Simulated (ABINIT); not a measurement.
# PtS2 (P-3m1) in ABINIT: settings compared

The runs below take PtS2 through equation of state, single point, with PBE, PBEsol.

Everything below comes from runs of ABINIT 10.8.3 (patched build). Logs are shortened: lines on timing, memory, paths and dates and some standing lists are left out, and cuts for length are marked. The log counts tension as positive stress, the text compression.

## (1) Starting point

Symmetry: P-3m1, No. 164, trigonal system. Conventional cell: a = 3.543 Å, b = 3.543 Å, c = 5.039 Å, α = 90.00°, β = 90.00°, γ = 120.00°. Pt (site symmetry -3m) is surrounded by 6 S at 2.34 Å. S (site symmetry 3m) has 3 Pt at 2.34 Å as nearest neighbours.

## (2) Equation of state, PBE

File run.abi:

```
# Datasets: one volume each
ndtset 7
getwfk -1
scalecart1 3*0.9795861087
scalecart2 3*0.9864848297
scalecart3 3*0.9932883884
scalecart4 3*1.0000000000
scalecart5 3*1.0066227096
scalecart6 3*1.0131594038
scalecart7 3*1.0196128224

# Pseudopotentials
pp_dirpath "./"
pseudos "Pt.GGA_PBE-JTH.xml, S.GGA_PBE-JTH.xml"

# Structure
acell 6.6956776048 6.6956776048 9.5219519968
rprim
     1.0000000000     0.0000000000     0.0000000000
    -0.5000000000     0.8660254038     0.0000000000
     0.0000000000     0.0000000000     1.0000000000
ntypat 2
znucl 78 16
natom 3
typat 1 2 2
xred
     0.0000000000     0.0000000000     0.0000000000
     0.6666666667     0.3333333333     0.7730000000
     0.3333333333     0.6666666667     0.2270000000

# Plane-wave basis
ecut 544.227725 eV
pawecutdg 40.0
pawxcdev 0

# k points
kptopt 1
ngkpt 9 9 5
nshiftk 1
shiftk 0.0 0.0 0.0

# Exchange and correlation
ixc 11

# Bands and occupations
nband 15
occopt 3
tsmear 0.05 eV

# SCF cycle
nstep 100
tolvrs 1.0e-9

# Output
iomode 3
prtwf 1
prtden 0
prteig 0
prtebands 0
enunit 1
```

Potentials or basis: JTH PAW PBE v2.0.

Run with:

```sh
abinit run.abi > log 2>&1
```

run.abo:

```text
.Version 10.8.3 of ABINIT
 DATASET    1 : space group P-3 m 1 (#164); Bravais hP (primitive hexag.)
================================================================================
 Values of the parameters that define the memory need for DATASET  1.
     intxc =       0    ionmov =       0      iscf =      17    lmnmax =      18
     lnmax =       6     mgfft =      40  mpssoang =       3    mqgrid =    3001
     natom =       3  nloc_mem =       2    nspden =       1   nspinor =       1
    nsppol =       1      nsym =      12    n1xccc =       1    ntypat =       2
    occopt =       3   xclevel =       2
       mpw =        1508          nfft =       36000          nkpt =          50
 PAW method is used; the additional fine FFT grid is defined by:
   mgfftf=        54    nfftf =     86400
================================================================================
================================================================================
[... 71 lines left out ...]
 DATASET    7 : space group P-3 m 1 (#164); Bravais hP (primitive hexag.)
================================================================================
 Values of the parameters that define the memory need for DATASET  7.
     intxc =       0    ionmov =       0      iscf =      17    lmnmax =      18
     lnmax =       6     mgfft =      40  mpssoang =       3    mqgrid =    3001
     natom =       3  nloc_mem =       2    nspden =       1   nspinor =       1
    nsppol =       1      nsym =      12    n1xccc =       1    ntypat =       2
    occopt =       3   xclevel =       2
       mpw =        1689          nfft =       36000          nkpt =          50
 PAW method is used; the additional fine FFT grid is defined by:
   mgfftf=        60    nfftf =     96000
================================================================================
================================================================================

--------------------------------------------------------------------------------
------------- Echo of variables that govern the present computation ------------
--------------------------------------------------------------------------------
 -outvars: echo values of preprocessed input variables --------
            acell      6.6956776048E+00  6.6956776048E+00  9.5219519968E+00 Bohr
              amu      1.95080000E+02  3.20660000E+01
             ecut      2.00000000E+01 Hartree
           enunit           1
           getwfk          -1
              ixc          11
           jdtset        1    2    3    4    5    6    7
         kptrlatt        9    0    0      0    9    0      0    0    5
          kptrlen1     4.66378595E+01
          kptrlen2     4.69663060E+01
          kptrlen3     4.72902218E+01
          kptrlen4     4.76097600E+01
          kptrlen5     4.79250656E+01
          kptrlen6     4.82362760E+01
          kptrlen7     4.85435218E+01
            natom           3
            nband          15
           ndtset           7
            ngfft          30      30      40
          ngfftdg1         40      40      54
          ngfftdg2         40      40      54
          ngfftdg3         40      40      54
          ngfftdg4         40      40      60
          ngfftdg5         40      40      60
          ngfftdg6         40      40      60
          ngfftdg7         40      40      60
             nkpt          50
            nstep         100
             nsym          12
           ntypat           2
           occopt           3
        pawecutdg      4.00000000E+01 Hartree
         pawxcdev           0
           prtden           0
        prtebands           0
           prteig           0
            rprim1     9.7958610870E-01  0.0000000000E+00  0.0000000000E+00
                      -4.8979305435E-01  8.4834645534E-01  0.0000000000E+00
                       0.0000000000E+00  0.0000000000E+00  9.7958610870E-01
            rprim2     9.8648482970E-01  0.0000000000E+00  0.0000000000E+00
                      -4.9324241485E-01  8.5432092298E-01  0.0000000000E+00
                       0.0000000000E+00  0.0000000000E+00  9.8648482970E-01
            rprim3     9.9328838840E-01  0.0000000000E+00  0.0000000000E+00
                      -4.9664419420E-01  8.6021297765E-01  0.0000000000E+00
                       0.0000000000E+00  0.0000000000E+00  9.9328838840E-01
            rprim4     1.0000000000E+00  0.0000000000E+00  0.0000000000E+00
                      -5.0000000000E-01  8.6602540380E-01  0.0000000000E+00
                       0.0000000000E+00  0.0000000000E+00  1.0000000000E+00
            rprim5     1.0066227096E+00  0.0000000000E+00  0.0000000000E+00
                      -5.0331135480E-01  8.7176083856E-01  0.0000000000E+00
                       0.0000000000E+00  0.0000000000E+00  1.0066227096E+00
            rprim6     1.0131594038E+00  0.0000000000E+00  0.0000000000E+00
                      -5.0657970190E-01  8.7742178179E-01  0.0000000000E+00
[... 14 lines left out ...]
                       8.8379529216E-17  2.0180199282E+00  1.1283488447E+00
           xangst3     0.0000000000E+00  0.0000000000E+00  0.0000000000E+00
                       1.7597097077E+00  1.0159688735E+00  3.8688507212E+00
                      -6.6058109811E-17  2.0319377469E+00  1.1361308069E+00
           xangst4     0.0000000000E+00  0.0000000000E+00  0.0000000000E+00
                       1.7715999988E+00  1.0228337362E+00  3.8949923974E+00
                       9.2809962215E-17  2.0456674724E+00  1.1438075992E+00
           xangst5     0.0000000000E+00  0.0000000000E+00  0.0000000000E+00
                       1.7833327911E+00  1.0296076670E+00  3.9207878009E+00
                      -3.7933242324E-16  2.0592153341E+00  1.1513827048E+00
           xangst6     0.0000000000E+00  0.0000000000E+00  0.0000000000E+00
                       1.7949131986E+00  1.0362936184E+00  3.9462481751E+00
[... 10 lines left out ...]
            xcart3     0.0000000000E+00  0.0000000000E+00  0.0000000000E+00
                       3.3253694087E+00  1.9199029233E+00  7.3110682851E+00
                      -1.2483173594E-16  3.8398058466E+00  2.1469760682E+00
            xcart4     0.0000000000E+00  0.0000000000E+00  0.0000000000E+00
                       3.3478388024E+00  1.9328756338E+00  7.3604688935E+00
                       1.7538541034E-16  3.8657512676E+00  2.1614831033E+00
            xcart5     0.0000000000E+00  0.0000000000E+00  0.0000000000E+00
                       3.3700105666E+00  1.9456765078E+00  7.4092151415E+00
                      -7.1683439061E-16  3.8913530156E+00  2.1757979782E+00
            xcart6     0.0000000000E+00  0.0000000000E+00  0.0000000000E+00
                       3.3918943651E+00  1.9583111248E+00  7.4573282759E+00
                       3.5507590397E-17  3.9166222495E+00  2.1899269322E+00
            xcart7     0.0000000000E+00  0.0000000000E+00  0.0000000000E+00
                       3.4134993703E+00  1.9707847803E+00  7.5048284627E+00
                       1.8753505605E-16  3.9415695607E+00  2.2038758875E+00
             xred      0.0000000000E+00  0.0000000000E+00  0.0000000000E+00
                       6.6666666667E-01  3.3333333333E-01  7.7300000000E-01
                       3.3333333333E-01  6.6666666667E-01  2.2700000000E-01
            znucl       78.00000   16.00000

================================================================================

 chkinp: Checking input parameters for consistency, jdtset=   1.

 chkinp: Checking input parameters for consistency, jdtset=   2.
[... 40 lines left out ...]
 getcut: wavevector=  0.0000  0.0000  0.0000  ngfft=  40  40  54
         ecut(hartree)=     40.000   => boxcut(ratio)=   2.03343

--- Pseudopotential description ------------------------------------------------
- pspini: atom type   1  psp file is ./Pt.GGA_PBE-JTH.xml
 Pseudopotential format is: paw10
 basis_size (lnmax)=  6 (lmn_size= 18), orbitals=   0   0   1   1   2   2
 Spheres core radius: rc_sph= 2.51621648
 Shapefunction is SIN type: shapef(r)=[sin(pi*r/rshp)/(pi*r/rshp)]**2
 Radius for shape functions =  2.25451594
 Compensation charge density is not taken into account in XC energy/potential

- pspini: atom type   2  psp file is ./S.GGA_PBE-JTH.xml
 Pseudopotential format is: paw10
 basis_size (lnmax)=  4 (lmn_size=  8), orbitals=   0   0   1   1
 Spheres core radius: rc_sph= 1.90380259
 Shapefunction is SIN type: shapef(r)=[sin(pi*r/rshp)/(pi*r/rshp)]**2
 Radius for shape functions =  1.40128485
 Compensation charge density is not taken into account in XC energy/potential

   8.43971520E+02                                ecore*ucvol(ha*bohr**3)
--------------------------------------------------------------------------------

================================================================================

--- !BeginCycle
iteration_state: {dtset: 1, }
solver: {iscf: 17, nstep: 100, nline: 4, wfoptalg: 10, }
tolerances: {tolvrs: 1.00E-09, }
...
[... 1333 lines left out ...]
-Cartesian components of stress tensor (GPa)         [Pressure=  3.0503E+00 GPa]
- sigma(1 1)= -2.39241997E+00  sigma(3 2)=  0.00000000E+00
- sigma(2 2)= -2.39241997E+00  sigma(3 1)=  0.00000000E+00
- sigma(3 3)= -4.36609378E+00  sigma(2 1)=  0.00000000E+00

== END DATASET(S) ==============================================================
================================================================================

 -outvars: echo values of variables after computation  --------
            acell      6.6956776048E+00  6.6956776048E+00  9.5219519968E+00 Bohr
           etotal1    -4.7686266923E+01
           etotal2    -4.7692050933E+01
           etotal3    -4.7696699119E+01
           etotal4    -4.7700322334E+01
           etotal5    -4.7703025066E+01
           etotal6    -4.7704908191E+01
           etotal7    -4.7706053977E+01
            fcart1    -0.0000000000E+00  2.5281921562E-28 -0.0000000000E+00
                       1.6421089747E-28  1.5801200976E-28 -4.8143723280E-02
                      -1.6421089747E-28 -4.1083122538E-28  4.8143723280E-02
            fcart2     5.4354177316E-29 -9.4144196713E-29 -0.0000000000E+00
                      -2.7177088658E-28 -9.4144196713E-29 -4.0425812732E-02
                       2.1741670926E-28  1.8828839343E-28  4.0425812732E-02
            fcart3     1.0796375349E-28  6.2332902137E-29 -0.0000000000E+00
                      -2.1592750697E-28  6.2332902137E-29 -3.3306510917E-02
                       1.0796375349E-28 -1.2466580427E-28  3.3306510917E-02
            fcart4     1.6085871406E-28  9.2871821862E-29 -0.0000000000E+00
[... 52 lines left out ...]
           xangst3     0.0000000000E+00  0.0000000000E+00  0.0000000000E+00
                       1.7597097077E+00  1.0159688735E+00  3.8688507212E+00
                      -6.6058109811E-17  2.0319377469E+00  1.1361308069E+00
           xangst4     0.0000000000E+00  0.0000000000E+00  0.0000000000E+00
                       1.7715999988E+00  1.0228337362E+00  3.8949923974E+00
                       9.2809962215E-17  2.0456674724E+00  1.1438075992E+00
           xangst5     0.0000000000E+00  0.0000000000E+00  0.0000000000E+00
                       1.7833327911E+00  1.0296076670E+00  3.9207878009E+00
                      -3.7933242324E-16  2.0592153341E+00  1.1513827048E+00
           xangst6     0.0000000000E+00  0.0000000000E+00  0.0000000000E+00
                       1.7949131986E+00  1.0362936184E+00  3.9462481751E+00
                       1.8789807640E-17  2.0725872368E+00  1.1588594253E+00
           xangst7     0.0000000000E+00  0.0000000000E+00  0.0000000000E+00
                       1.8063460749E+00  1.0428943926E+00  3.9713841915E+00
                       9.9239277840E-17  2.0857887853E+00  1.1662408945E+00
             xred      0.0000000000E+00  0.0000000000E+00  0.0000000000E+00
                       6.6666666667E-01  3.3333333333E-01  7.7300000000E-01
                       3.3333333333E-01  6.6666666667E-01  2.2700000000E-01
 Calculation completed.
```

It took 7.1 min on 1 thread of Arm Neoverse V1, shared host; peak memory 0.17 GiB.

What came out:

```
Equilibrium volume                        : 19.83 Å³/atom (rough: see the caveat)
Bulk modulus at fixed shape and positions : 125 GPa (rough)
```

Energy against volume, from the lowest point:
| volume (Å³/atom) | energy (meV/atom) |
| --- | --- |
| 17.165 | 179.48 |
| 17.531 | 127.01 |
| 17.896 | 84.85 |
| 18.261 | 51.99 |
| 18.626 | 27.47 |
| 18.992 | 10.39 |
| 19.357 | 0.00 |

Caveat: pressures at fixed basis lie under the slope of the energies; the minimum lies near or beyond the end of the volumes run; the cell was scaled at fixed shape and fractional positions, which overstates the stiffness of a crystal with free parameters, most of all of layers and chains; the atomic spheres overlap.

## (3) Single point, PBEsol

File run.abi:

```
pp_dirpath "./"
pseudos "Pt.upf, S.upf"

acell 3*1.0 Angstrom
rprim
     3.5432000000     0.0000000000     0.0000000000
    -1.7716000000     3.0685012107     0.0000000000
     0.0000000000     0.0000000000     5.0388000000
ntypat 2
znucl 78 16
natom 3
typat 1 2 2
xcart
     0.0000000000     0.0000000000     0.0000000000
     1.7716000002     1.0228337368     3.8949924000
    -0.0000000002     2.0456674739     1.1438076000 Angstrom

ecut 1142.878222 eV

kptopt 1
ngkpt 9 9 5
nshiftk 1
shiftk 0.0 0.0 0.0

ixc -116133

nband 19
occopt 3
tsmear 0.05 eV

nstep 100
tolvrs 1.0e-10

iomode 3
prtwf 0
prtden 0
prteig 0
prtebands 0
enunit 2
```

Potentials or basis: PseudoDojo NC SR PBEsol v0.4.1 standard.

Run with:

```sh
abinit run.abi > log 2>&1
```

It took 3 min on 1 thread of Arm Neoverse V1, shared host; peak memory 0.15 GiB.

It converged, with:

- Free energy: -4153.3926 eV
- Pressure: 6.2 GPa
- Largest force: 0.938 eV/Å
- Band gap on the k mesh: 0.95 eV, indirect (least direct gap 0.99 eV)
- Valence electrons inside the program's atomic spheres: Pt 14.50; S 3.91

Forces in eV/Å, atoms in the order of the input:
```
Pt   0.000  0.000  0.000
S    0.000  0.000 -0.938
S    0.000  0.000  0.938
```

Stress tensor (GPa, compression positive):
```
6.45 0.00 0.00
0.00 6.45 0.00
0.00 0.00 5.73
```

Levels at points of the mesh, in eV from the valence-band top:
```csv
k point,band 11,band 12,band 13,band 14,band 15,band 16,band 17,band 18,band 19
"(0.00, 0.00, 0.00)",-4.02,-1.82,-1.16,-1.16,-0.15,2.42,2.42,4.62,5.57
```

Caveat: spin-orbit coupling is left out, which moves the levels of the heavy elements; an odd mesh through Γ misses points on the zone boundary, where band edges often lie.

## (4) Equation of state, PBEsol

File run.abi:

```
ndtset 7
getwfk -1
scalecart1 3*0.9795861087
scalecart2 3*0.9864848297
scalecart3 3*0.9932883884
scalecart4 3*1.0000000000
scalecart5 3*1.0066227096
scalecart6 3*1.0131594038
scalecart7 3*1.0196128224

pp_dirpath "./"
pseudos "Pt.upf, S.upf"

acell 3.5432 3.5432 5.0388 Angstrom
rprim
     1.0000000000     0.0000000000     0.0000000000
    -0.5000000000     0.8660254038     0.0000000000
     0.0000000000     0.0000000000     1.0000000000
ntypat 2
znucl 78 16
natom 3
typat 1 2 2
xred
     0.0000000000     0.0000000000     0.0000000000
     0.6666666667     0.3333333333     0.7730000000
     0.3333333333     0.6666666667     0.2270000000

ecut 1142.878222 eV

kptopt 1
ngkpt 9 9 5
nshiftk 1
shiftk 0.0 0.0 0.0

ixc -116133

nband 19
occopt 3
tsmear 0.05 eV

nstep 100
tolvrs 1.0e-10

iomode 3
prtwf 1
prtden 0
prteig 0
prtebands 0
enunit 2
```

Run with:

```sh
abinit run.abi > log 2>&1
```

It took 19 min on 1 thread of Arm Neoverse V1, shared host; peak memory 0.19 GiB.

The run converged. Its results:

| Property | Result |
| --- | --- |
| Equilibrium volume | 19.02 Å³/atom |
| Bulk modulus at fixed shape and positions | 139 GPa |
| Pressure derivative of the bulk modulus | 4.7 |

Energy against volume, from the lowest point:
| volume (Å³/atom) | energy (meV/atom) |
| --- | --- |
| 17.165 | 95.36 |
| 17.531 | 59.04 |
| 17.896 | 32.30 |
| 18.261 | 14.13 |
| 18.626 | 3.63 |
| 18.992 | 0.00 |
| 19.357 | 2.51 |

Caveat: pressures at fixed basis lie under the slope of the energies; the cell was scaled at fixed shape and fractional positions, which overstates the stiffness of a crystal with free parameters, most of all of layers and chains.
